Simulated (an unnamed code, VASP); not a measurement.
## Cross-check of Si54HC54 (start site: H_i (antibonding, by C)) between VASP and the unnamed code

One calculation is typed for both programs; each brings its own data sets. How far apart do they land? Of the first pair: The structure shown is the start of the unnamed-code relaxation below; VASP solves that cell, so the two are compared at the walk's first step.

Program: the unnamed code. Level of theory: plane waves, with VASP 6.6.1 beside it; r2SCAN. Results are calculated unless marked as measured.

**1. The starting structure**

The cell holds 109 atoms: 54 Si, 54 C and 1 H. Cell: a = 9.236 Å, b = 9.236 Å, c = 15.108 Å, α = 90.0°, β = 90.0°, γ = 120.0°. It derives from SiC (SiC (P6_3mc)). Nearest the centre at fractional (0.491, 0.509, 0.566): H109 at 0.05 Å, C83 at 1.12 Å, Si53 at 1.82 Å, Si27 at 1.82 Å, Si29 at 1.83 Å, C89 at 2.23 Å, C65 at 2.26 Å, C81 at 2.27 Å.

**2. The unnamed code: relaxation, r2SCAN**

The unnamed code runs on its PAW soft_1 files.

The two programs are compared at the cell with which this relaxation starts, whose forces are those of its first step.

The input, input.yaml:

```yaml
crystal:
  lattice:
    - [9.23599493, 0.0, 0.0]
    - [-4.61799746, 7.99860624, 0.0]
    - [0.0, 0.0, 15.1078644]
  atoms:
    - { symbol: Si, position: [0.11111111, 0.22222222, 0.8329854] }
    - { symbol: Si, position: [0.22222222, 0.11111111, 0.3329854] }
    - { symbol: Si, position: [0.22222222, 0.11111111, 0.66650102] }
[... 1 atom line left out ...]
    - { symbol: Si, position: [0.0, 0.0, 0.49972248] }
[... 2 atom lines left out ...]
    - { symbol: C, position: [0.0, 0.0, 0.37436694] }
    - { symbol: C, position: [0.11111111, 0.22222222, 0.70799668] }
[... 1 atom line left out ...]
    - { symbol: C, position: [0.22222222, 0.11111111, 0.54152848] }
[... 3 atom lines left out ...]
    - { symbol: Si, position: [0.22222222, 0.44444444, 0.66650102] }
[... 1 atom line left out ...]
    - { symbol: Si, position: [0.0, 0.33333333, 0.49972248] }
[... 1 atom line left out ...]
    - { symbol: C, position: [0.0, 0.33333333, 0.87436694] }
[... 1 atom line left out ...]
    - { symbol: C, position: [0.11111111, 0.55555556, 0.70799668] }
[... 1 atom line left out ...]
    - { symbol: C, position: [0.22222222, 0.44444444, 0.54152848] }
[... 1 atom line left out ...]
    - { symbol: Si, position: [0.11111111, 0.88888889, 0.8329854] }
    - { symbol: Si, position: [0.22222222, 0.77777778, 0.3329854] }
    - { symbol: Si, position: [0.22222222, 0.77777778, 0.66650102] }
[... 1 atom line left out ...]
    - { symbol: Si, position: [0.0, 0.66666667, 0.49972248] }
[... 2 atom lines left out ...]
    - { symbol: C, position: [0.0, 0.66666667, 0.37436694] }
    - { symbol: C, position: [0.11111111, 0.88888889, 0.70799668] }
[... 1 atom line left out ...]
    - { symbol: C, position: [0.22222222, 0.77777778, 0.54152848] }
[... 5 atom lines left out ...]
    - { symbol: Si, position: [0.33333333, 0.0, 0.49972248] }
[... 1 atom line left out ...]
    - { symbol: C, position: [0.33333333, 0.0, 0.87436694] }
[... 1 atom line left out ...]
    - { symbol: C, position: [0.44444444, 0.22222222, 0.70799668] }
[... 1 atom line left out ...]
    - { symbol: C, position: [0.55555556, 0.11111111, 0.54152848] }
[... 2 atom lines left out ...]
    - { symbol: Si, position: [0.55555556, 0.44444444, 0.3329854] }
    - { symbol: Si, position: [0.55555556, 0.44444444, 0.66650102] }
[... 1 atom line left out ...]
    - { symbol: Si, position: [0.33333333, 0.33333333, 0.49972248] }
[... 3 atom lines left out ...]
    - { symbol: C, position: [0.44444444, 0.55555556, 0.70799668] }
[... 1 atom line left out ...]
    - { symbol: C, position: [0.55555556, 0.44444444, 0.54152848] }
[... 3 atom lines left out ...]
    - { symbol: Si, position: [0.55555556, 0.77777778, 0.66650102] }
[... 1 atom line left out ...]
    - { symbol: Si, position: [0.33333333, 0.66666667, 0.49972248] }
[... 5 atom lines left out ...]
    - { symbol: C, position: [0.55555556, 0.77777778, 0.54152848] }
[... 3 atom lines left out ...]
    - { symbol: Si, position: [0.88888889, 0.11111111, 0.66650102] }
[... 1 atom line left out ...]
    - { symbol: Si, position: [0.66666667, 0.0, 0.49972248] }
[... 2 atom lines left out ...]
    - { symbol: C, position: [0.66666667, 0.0, 0.37436694] }
    - { symbol: C, position: [0.77777778, 0.22222222, 0.70799668] }
[... 1 atom line left out ...]
    - { symbol: C, position: [0.88888889, 0.11111111, 0.54152848] }
[... 2 atom lines left out ...]
    - { symbol: Si, position: [0.88888889, 0.44444444, 0.3329854] }
    - { symbol: Si, position: [0.88888889, 0.44444444, 0.66650102] }
[... 1 atom line left out ...]
    - { symbol: Si, position: [0.66666667, 0.33333333, 0.49972248] }
[... 8 atom lines left out ...]
    - { symbol: Si, position: [0.88888889, 0.77777778, 0.3329854] }
    - { symbol: Si, position: [0.88888889, 0.77777778, 0.66650102] }
[... 1 atom line left out ...]
    - { symbol: Si, position: [0.66666667, 0.66666667, 0.49972248] }
[... 2 atom lines left out ...]
    - { symbol: C, position: [0.66666667, 0.66666667, 0.37436694] }
    - { symbol: C, position: [0.77777778, 0.88888889, 0.70799668] }
[... 1 atom line left out ...]
    - { symbol: C, position: [0.88888889, 0.77777778, 0.54152848] }
[... 1 atom line left out ...]
    - { symbol: H, position: [0.490717, 0.509283, 0.565909] }
  host:
    repeats: [3, 3, 1]
    atoms:
      - { symbol: Si, position: [0.33333333, 0.66666667, 0.8329854] }
      - { symbol: Si, position: [0.66666667, 0.33333333, 0.3329854] }
      # ... 10 more atoms of the perfect host
basis:
  ecutwfc: 500
  xc_grid: 2
hamiltonian:
  xc: r2scan
  pseudopotentials: { kind: paw, paw: { folder: soft_1 } }
kpoints:
  mp_grid: { grid: [1, 1, 1], shift: [0.25, 0.25, 0.25] }
magnetization:
  spin_polarized: true
  initial_magnetization: 1
  spin_locking: { lock_magnetization: hard }
scf:
  occupations: { method: fixed }
  max_iter: 60
output:
  forces: true
  charged_corrections:
    epsilon: [7.09, 7.09, 7.35]
    static_epsilon: [10.43, 10.43, 10.95]
    defect_position: [0.490717, 0.509283, 0.565909]
relax:
  f_tol: 0.02
  max_steps: 80
  random_displacement: { amplitude: 0.05, seed: 3825 }
checkpoint:
  write: "../q0_M1.relax.run"
  compress: false
  write_wavefunctions: true
  write_every: 100000
```

The run is started by

```sh
$ dft run input.yaml --threads 4 --pin off --max-ram 15073MiB --backend cpu --events-out ev --progress --plain --runs-dir out
```

Numbers of over 12 decimals in the logs are rounded to 6 here.

Log:

```text
Warning: This run holds its total moment fixed (magnetization.spin_locking.lock_magnetization: hard) and mixes its density by anderson or broyden (scf.mixing.algorithm, typed or taken by auto). Slabs with a fixed moment have converged under broyden above another state at the same moment, at the default mixing steps and at smaller ones, and under scf.lower_state_search: standard, light or off a state that such a mixer [...]
Engine: dft, aarch64-unknown-linux-gnu
Pseudopotentials: kind: paw
Pseudopotential: Si, paw, valence charge 4, recommended cutoff 500 eV (meta_gga), soft_1/Si.paw
Pseudopotential: C, paw, valence charge 4, recommended cutoff 500 eV (meta_gga), soft_1/C.paw
Pseudopotential: H, paw, valence charge 1, recommended cutoff 500 eV (meta_gga), soft_1/H.paw
Functional definition: r2SCAN
  parameter k0 = 0.174
  parameter k1 = 0.065
  parameter a1 = 4.9479
  exchange = r2scan_x(k0 = k0, k1 = k1, a1 = a1)
  correlation = r2scan_c
Crystal: 109 atoms, lattice volume = 1116.095 Å³
Basis set: ecut = 500 eV, 28399 PW (Γ), exchange–correlation on 144×144×240 points (8 copies of the dense FFT grid, shifted against one another)
Bands: 326, of which v1, the nominal top of the filled ones, is band 217 counted from 1 (216 counted from 0)
Symmetry: 1 space group operations
k-points: 1
Non-local potential: Si, projectors of the file, l = 0: 2, l = 1: 2, l = 2: 1
Non-local potential: C, projectors of the file, l = 0: 2, l = 1: 2, l = 2: 1
Non-local potential: H, projectors of the file, l = 0: 2, l = 1: 1
PAW form: soft (Blöchl's): semilocal exchange-correlation on the pseudo side does not see the compensation charge
PAW frozen core: Si, regenerated for the run's functional (the file was generated under x = pbe(κ = 0.804, μ = 0.219515), c = pbe(β = 0.066725))
PAW frozen core: C, regenerated for the run's functional (the file was generated under x = pbe(κ = 0.804, μ = 0.219515), c = pbe(β = 0.066725))
PAW one-centre angular grid: Si, 302 points (default); XC on 160 Gauss nodes
PAW one-centre angular grid: C, 302 points (default); XC on 219 of its mesh's 2255 points in the sphere
PAW one-centre angular grid: H, 302 points (default); XC on 160 Gauss nodes
Initial density: superposition of atomic densities (chi_scale 0.1, normalization cell)
Starting moments: Σ|m| = 1 μB on 109 of 109 sites
Initial wavefunctions: pseudopotential atomic-orbital guess
Functional: x = r2scan, c = r2scan; τ floored in thin density (d = 2e-4 eV/Å³)
SCF iter   1: F=—  HF=-48217.283695 eV  |F-HF|=—  |Δ(HF+E_count)|=         —  Δρ=7.22e-2 (↑7.17e-2 ↓7.22e-2)  dr2=2.87e2  dr2_τ=7.50e0  dr2_m=3.64e-3  M=1.000 μB ∫|m|=1.001 μB  β_m=1.20  ethr=3.10e-3  ⟨swp⟩=5.0  Hψ=2230  notcnv=0  defer=210
preconditioner: auto → Resta (q_TF=auto, 2.330 Å⁻¹)  ε∞=3.8  [insulator: Δε(μ)=0.071 eV  Ē_g=13.781 eV  n_scr=244 (ndim 8)  ℏωp=23.1 eV  f_vac=0.000  ε∞_Penn≈3.8]
spin=Collinear: Resta preconditioning applied to the charge; magnetization (m = ρ↑ − ρ↓) channel mixes plain (no charge-response kernel on spin).
SCF iter   2: F=—  HF=-48160.484344 eV  |F-HF|=—  |Δ(HF+E_count)|=    5.68e1  Δρ=4.18e-2 (↑4.18e-2 ↓4.18e-2)  dr2=9.33e1  dr2_τ=3.92e-1  dr2_m=1.50e-4  M=1.000 μB ∫|m|=1.092 μB  β_m=1.20  ethr=3.10e-3  ⟨swp⟩=3.0  Hψ=1115  notcnv=0  defer=214  κ⁻¹=1.0e0(r=1)
SCF iter   3: F=—  HF=-48143.017332 eV  |F-HF|=—  |Δ(HF+E_count)|=    1.75e1  Δρ=1.57e-2 (↑1.57e-2 ↓1.57e-2)  dr2=7.66e0  dr2_τ=3.49e-2  dr2_m=1.08e-4  M=1.000 μB ∫|m|=1.169 μB  β_m=1.20  ethr=3.10e-3  ⟨swp⟩=3.0  Hψ=1003  notcnv=0  defer=213  κ⁻¹=6.1e-2(r=2)
SCF iter   4: F=—  HF=-48143.761658 eV  |F-HF|=—  |Δ(HF+E_count)|=   7.44e-1  Δρ=1.04e-2 (↑1.04e-2 ↓1.04e-2)  dr2=2.73e0  dr2_τ=1.49e-2  dr2_m=6.10e-5  M=1.000 μB ∫|m|=1.157 μB  β_m=1.20  ethr=1.77e-3  ⟨swp⟩=2.0  Hψ=934  notcnv=0  defer=215  κ⁻¹=3.4e-3(r=3)
SCF iter   5: F=—  HF=-48144.224992 eV  |F-HF|=—  |Δ(HF+E_count)|=   4.63e-1  Δρ=1.17e-3 (↑1.17e-3 ↓1.15e-3)  dr2=4.57e-2  dr2_τ=7.81e-4  dr2_m=1.94e-4  M=1.000 μB ∫|m|=1.136 μB  β_m=1.20  ethr=6.30e-4  ⟨swp⟩=3.0  Hψ=880  notcnv=0  defer=214  κ⁻¹=1.3e-4(r=4)
SCF iter   6: F=—  HF=-48144.230943 eV  |F-HF|=—  |Δ(HF+E_count)|=   5.95e-3  Δρ=7.08e-4 (↑6.92e-4 ↓7.08e-4)  dr2=1.68e-2  dr2_τ=8.22e-5  dr2_m=3.52e-5  M=1.000 μB ∫|m|=1.142 μB  β_m=1.20  ethr=1.06e-5  ⟨swp⟩=2.5  Hψ=826  notcnv=0  defer=215  κ⁻¹=2.7e-5(r=5)
[...]
- { symbol: Si, position: [0.110430, 0.222200, 0.166133] }
    - { symbol: Si, position: [-0.00155709, 0.00115437, 0.498958] }
    - { symbol: Si, position: [0.000404388, -0.00101293, 0.999418] }
    - { symbol: C, position: [0.00095887, -0.00182496, 0.874396] }
    - { symbol: C, position: [-0.00146101, 0.00150709, 0.373921] }
    - { symbol: C, position: [0.111439, 0.220701, 0.707855] }
    - { symbol: C, position: [0.221478, 0.110928, 0.207170] }
    - { symbol: C, position: [0.220388, 0.108683, 0.541916] }
    - { symbol: C, position: [0.111155, 0.221482, 0.041518] }
    - { symbol: Si, position: [0.111948, 0.553783, 0.832988] }
    - { symbol: Si, position: [0.219998, 0.445651, 0.331929] }
    - { symbol: Si, position: [0.221378, 0.442877, 0.666587] }
    - { symbol: Si, position: [0.110498, 0.555446, 0.166115] }
    - { symbol: Si, position: [-0.0025323, 0.333205, 0.499505] }
    - { symbol: Si, position: [0.000219018, 0.332149, 0.999518] }
    - { symbol: C, position: [0.0010684, 0.331312, 0.874309] }
    - { symbol: C, position: [-0.00212236, 0.334989, 0.374393] }
    - { symbol: C, position: [0.112113, 0.554511, 0.708007] }
    - { symbol: C, position: [0.221404, 0.444652, 0.207698] }
    - { symbol: C, position: [0.221000, 0.443396, 0.540971] }
    - { symbol: C, position: [0.110997, 0.554529, 0.041457] }
    - { symbol: Si, position: [0.111749, 0.887340, 0.832934] }
    - { symbol: Si, position: [0.221070, 0.778685, 0.332324] }
    - { symbol: Si, position: [0.222642, 0.776736, 0.666380] }
    - { symbol: Si, position: [0.111010, 0.888597, 0.165521] }
    - { symbol: Si, position: [0.000306951, 0.667616, 0.499410] }
    - { symbol: Si, position: [0.000524384, 0.665604, 0.999570] }
    - { symbol: C, position: [0.00159776, 0.664841, 0.874674] }
    - { symbol: C, position: [-0.00131382, 0.668441, 0.374193] }
    - { symbol: C, position: [0.111974, 0.887612, 0.708140] }
    - { symbol: C, position: [0.221716, 0.778058, 0.207753] }
    - { symbol: C, position: [0.222021, 0.776981, 0.541219] }
    - { symbol: C, position: [0.111273, 0.888078, 0.041151] }
    - { symbol: Si, position: [0.444681, 0.220030, 0.833852] }
    - { symbol: Si, position: [0.553678, 0.112101, 0.332636] }
    - { symbol: Si, position: [0.555804, 0.109659, 0.666903] }
    - { symbol: Si, position: [0.444196, 0.222111, 0.165797] }
    - { symbol: Si, position: [0.331685, -0.00113981, 0.499381] }
    - { symbol: Si, position: [0.333653, -0.00125858, 0.999554] }
    - { symbol: C, position: [0.334253, -0.00246318, 0.874652] }
    - { symbol: C, position: [0.331421, 0.00117378, 0.374171] }
    - { symbol: C, position: [0.444157, 0.218907, 0.708958] }
    - { symbol: C, position: [0.555071, 0.111775, 0.208046] }
    - { symbol: C, position: [0.553827, 0.112704, 0.541586] }
    - { symbol: C, position: [0.444538, 0.221413, 0.041286] }
    - { symbol: Si, position: [0.445529, 0.553673, 0.833258] }
    - { symbol: Si, position: [0.554039, 0.446023, 0.331920] }
    - { symbol: Si, position: [0.559155, 0.440811, 0.673882] }
[...]
- { symbol: Si, position: [0.666155, 0.332637, 0.499210] }
    - { symbol: Si, position: [0.667058, 0.332211, 0.999627] }
[...]
- { symbol: C, position: [0.886043, 0.445147, 0.541602] }
    - { symbol: C, position: [0.777905, 0.554786, 0.041303] }
    - { symbol: Si, position: [0.778922, 0.887243, 0.832889] }
    - { symbol: Si, position: [0.889082, 0.779736, 0.331391] }
    - { symbol: Si, position: [0.890238, 0.777366, 0.667373] }
    - { symbol: Si, position: [0.777473, 0.889224, 0.166140] }
    - { symbol: Si, position: [0.676105, 0.679851, 0.495733] }
    - { symbol: Si, position: [0.667087, 0.665811, 0.999596] }
    - { symbol: C, position: [0.667755, 0.665118, 0.874565] }
    - { symbol: C, position: [0.666313, 0.669194, 0.372887] }
    - { symbol: C, position: [0.778631, 0.887897, 0.707855] }
    - { symbol: C, position: [0.888617, 0.778081, 0.207197] }
    - { symbol: C, position: [0.890975, 0.779362, 0.541960] }
    - { symbol: C, position: [0.778013, 0.888325, 0.041518] }
    - { symbol: H, position: [0.483981, 0.510140, 0.564647] }
```

It took 7.1 min on 4 threads of Arm Neoverse V2, shared host; peak memory 5.3 GiB.

**3. VASP: single point, r2SCAN, start cell, pair 1**

The same cell, functional and mesh now go to VASP, with its own data sets.

Lines of VASP's logs that name or quote its potential files are left out.

The input, INCAR:

```
SYSTEM = Si54HC54
PREC = Accurate
ENCUT = 580
EDIFF = 1E-06
NELM = 200
ISMEAR = 0
SIGMA = 0.01
LREAL = Auto
ALGO = Normal
METAGGA = R2SCAN
LASPH = .TRUE.
NBANDS = 296
ISPIN = 2
MAGMOM = 0 0 0.01 0 0 0 0 0 0 0 0 0 0 0 0 0 0 0 0 0 0 0 0 0 0 0 0.01 0 0.01 0 0 0 0 0 0 0 0 0 0 0 0 0 0 0 0 0 0 0 0 0 0.01 0 0.01 0 -0 -0 0.01 0 0.01 0 0 0 0 -0 -0 0 0.01 0 -0 0 0 -0 0.01 0 -0 0 0 -0 -0 -0 0 0 0 0 0 0 0 -0 -0 0 0 0 0 -0 -0 0 0.01 0 -0 0 0 -0 -0 -0 0.01 0 0.01 0 0
LORBIT = 11
LWAVE = .FALSE.
LCHARG = .FALSE.
ISIF = 2
ISYM = 0
NUPDOWN = 1
GGA_COMPAT = .FALSE.
LMIXTAU = .TRUE.
NCORE = 2
```

The input, POSCAR:

```
Si54HC54
1.0
    9.2359949282      0.0000000000      0.0000000000
   -4.6179974641      7.9986062370      0.0000000000
    0.0000000000      0.0000000000     15.1078644027
Si C H
54 54 1
Direct
    0.1173434432      0.2255119138      0.8327519803
    0.2194920224      0.1052712154      0.3341602006
    0.2184476259      0.1124968492      0.6647817807
[... 1 atom line left out ...]
    0.0026553152      0.0035841244      0.4970628409
[... 2 atom lines left out ...]
    0.2188550131      0.4385562804      0.3319046866
    0.2214208244      0.4424884655      0.6696424942
[... 1 atom line left out ...]
    0.9984141464      0.3346071704      0.4967811333
[... 3 atom lines left out ...]
    0.2270402994      0.7767446997      0.6666355172
[... 1 atom line left out ...]
    0.9945059219      0.6613851018      0.4994200900
[... 1 atom line left out ...]
    0.4487541355      0.2274853826      0.8344469254
[... 1 atom line left out ...]
    0.5537764462      0.1050833077      0.6660550910
[... 1 atom line left out ...]
    0.3305530151      0.9950500126      0.4977099211
[... 1 atom line left out ...]
    0.4408319739      0.5548004075      0.8356087706
    0.5596487146      0.4436030347      0.3312134572
    0.5498922887      0.4438530782      0.6667965592
[... 1 atom line left out ...]
    0.3301569169      0.3354873237      0.5014227556
[... 2 atom lines left out ...]
    0.5555703100      0.7825674642      0.3345363623
    0.5565584601      0.7811524677      0.6637468230
[... 1 atom line left out ...]
    0.3278132428      0.6644677638      0.5012370907
[... 5 atom lines left out ...]
    0.6689365156      0.0041074656      0.5022137344
[... 1 atom line left out ...]
    0.7789939484      0.5576294004      0.8361055979
[... 1 atom line left out ...]
    0.8840578379      0.4414921669      0.6685755002
[... 1 atom line left out ...]
    0.6625139463      0.3338190331      0.5016371473
[... 2 atom lines left out ...]
    0.8894976844      0.7805519881      0.3300580325
    0.8890332659      0.7832587096      0.6666181752
[... 1 atom line left out ...]
    0.6619797309      0.6621119784      0.4979996378
[... 3 atom lines left out ...]
    0.1121974371      0.2280261018      0.7074681580
[... 1 atom line left out ...]
    0.2278105148      0.1128622879      0.5401894525
[... 3 atom lines left out ...]
    0.1171631708      0.5572314561      0.7080681766
[... 1 atom line left out ...]
    0.2242702102      0.4448602537      0.5384238158
[... 5 atom lines left out ...]
    0.2238007883      0.7771857766      0.5446174112
[... 3 atom lines left out ...]
    0.4390222353      0.2180828695      0.7093929833
[... 1 atom line left out ...]
    0.5498686967      0.1068637428      0.5404554729
[... 2 atom lines left out ...]
    0.3324501013      0.3376464499      0.3758786053
    0.4478944958      0.5532227577      0.7092060608
[... 1 atom line left out ...]
    0.5613702461      0.4472777999      0.5427425599
[... 2 atom lines left out ...]
    0.3382989861      0.6723363847      0.3748625781
    0.4415755229      0.8897015041      0.7053969188
[... 1 atom line left out ...]
    0.5509115623      0.7722971749      0.5426142823
[... 8 atom lines left out ...]
    0.6629395579      0.3271735003      0.3747679254
    0.7716091160      0.5517633784      0.7076807625
[... 1 atom line left out ...]
    0.8860172130      0.4423953243      0.5444441240
[... 2 atom lines left out ...]
    0.6718703168      0.6689156637      0.3725458377
    0.7794384609      0.8931901119      0.7056138919
[... 1 atom line left out ...]
    0.8889275932      0.7756855152      0.5384811369
[... 1 atom line left out ...]
    0.4889112379      0.5128464733      0.5643015964
```

The input, KPOINTS:

```
Points of the shifted mesh
1
Reciprocal
 0.2500000000  0.2500000000  0.2500000000 1
```

Potentials, in the order of the species: Si, C and H (PBE family, release 64).

The run is started by

```sh
$ mpirun -np 8 vasp_std
```

Log:

```text
[banner, memory and clock lines left out]
running    8 mpi-ranks, on    1 nodes
[...]
|                                                                             |
|               ----> ADVICE to this user running VASP <----                  |
|                                                                             |
|     You enforced a specific xc type in the INCAR file but a different       |
|     [... a line on the potential file left out ...]
|     I HOPE YOU KNOW WHAT YOU ARE DOING!                                     |
|                                                                             |

 LDA part: xc-table for (None), standard interpolation
 POSCAR, INCAR and KPOINTS ok, starting setup
[...]
entering main loop
       N       E                     dE             d eps       ncg     rms          rms(c)
DAV:   1     0.122269406910E+04    0.12227E+04   -0.21779E+05  1184   0.149E+03
DAV:   2    -0.104062943540E+04   -0.22633E+04   -0.21378E+04  1448   0.256E+02
DAV:   3    -0.120131773013E+04   -0.16069E+03   -0.15900E+03  1472   0.632E+01
DAV:   4    -0.120491314232E+04   -0.35954E+01   -0.35787E+01  1440   0.103E+01
[...]
DAV:  22    -0.104364827004E+04   -0.30524E-05   -0.11645E-06   800   0.253E-03    0.472E-03
DAV:  23    -0.104364827219E+04   -0.21552E-05   -0.79506E-07   704   0.198E-03    0.268E-03
DAV:  24    -0.104364827258E+04   -0.38615E-06   -0.27485E-07   688   0.107E-03
   1 F= -.10436483E+04 E0= -.10436483E+04  d E =-.247914E-12  mag=     1.0000
```

Parts of OUTCAR (step 3):

```text
  energy  without entropy=    -1043.6482725810  energy(sigma->0) =    -1043.64827258

 magnetization (x)
# of ion       s       p       d       tot
------------------------------------------
    1        0.000   0.001   0.000   0.001
    2        0.000   0.001   0.000   0.001
    3        0.001   0.004   0.000   0.005
    4        0.000   0.001   0.000   0.001
    5        0.000   0.001   0.000   0.001
    6        0.000   0.001   0.000   0.001
[...]
107       -0.000  -0.001   0.000  -0.002
  108        0.001   0.000   0.000   0.001
  109        0.001   0.001   0.000   0.002
--------------------------------------------------
tot          0.092   0.126   0.000   0.217
```

The run ends at a pressure of 0.65 GPa, with forces up to 4.4 eV/Å.

[end of part 1 of 2]

[Lines on the potential files, build, host, timing and source positions are cut from VASP's logs without a mark.]

[Logs are printed without paths, hosts, clocks, repeated set-up lines and the standing remarks that a program may print on its own settings, such as how far it seeks lower states.]

[Hosts, paths, dates, database ids (printed as entryN), source tags and the programs' standing remarks are cut or masked in the printed files.]

[VASP runs that did not converge can be left out without a line of their own.]
